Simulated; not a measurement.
ZrTiN2: single point with HSE06 form with a typed share of exact exchange

Crystal: ZrTiN2.

```
Zr Ti N
1.0
     1.57391    0.90870    5.11815
    -1.57391    0.90870    5.11815
     0.00000   -1.81740    5.11815
Zr Ti N
1 1 2
Direct
  0.50000 0.50000 0.50000
  0.00000 0.00000 0.00000
  0.25633 0.25633 0.25633
  0.74367 0.74367 0.74367
```

The cell comes from a database or a generator and needn't be the stable form of this composition.

* Program: an electronic-structure code
* Task: single point
* Functional: HSE06 form with a typed share of exact exchange
* Potentials or basis: built-in PAW
* Cutoff: 420 eV (not typed: the program's choice for these potentials)
* k mesh: 5 × 5 × 5
* Occupations: fermi-dirac, width 0.05 eV
* Spin: no spin polarisation
* Screening (1/Å): 0.2
* Share of exact exchange: 0.4

```
Pressure               : -13.6 GPa
Largest force          : 0.088 eV/Å
Band gap on the k mesh : none (metal or under the smearing width)
```

Forces on the atoms (eV/Å):
```
Zr   0.000  0.000  0.000
Ti   0.000  0.000  0.000
N    0.000  0.000 -0.088
N    0.000  0.000  0.088
```

Stress tensor (GPa, compression positive):
```
-13.43   0.00   0.00
  0.00 -13.43   0.00
  0.00   0.00 -14.07
```

Levels at points of the mesh, in eV from the Fermi level:
| k point | band 15 | band 16 | band 17 | band 18 | band 19 | band 20 |
| --- | --- | --- | --- | --- | --- | --- |
| (0.00, 0.00, 0.00) | -3.76 | -3.67 | -0.60 | -0.53 | -0.53 | 1.47 |

Run time: 32 s on 1 × NVIDIA H100 80GB HBM3 with 2 threads of AMD EPYC 7R13 Processor (Zen 3), with other jobs on the host, peak memory 2.5 GiB.

Caveat: the k mesh is coarse (spacing up to 0.47 Å⁻¹), so the values aren't converged, least of all with exact exchange; the pressure holds a Pulay correction of +0.3 GPa for the finite cutoff; the PAW data sets come from PBE, with cores solved anew for the run's functional, which leaves a small shift of forces and pressure; the thresholds are loose for stress.
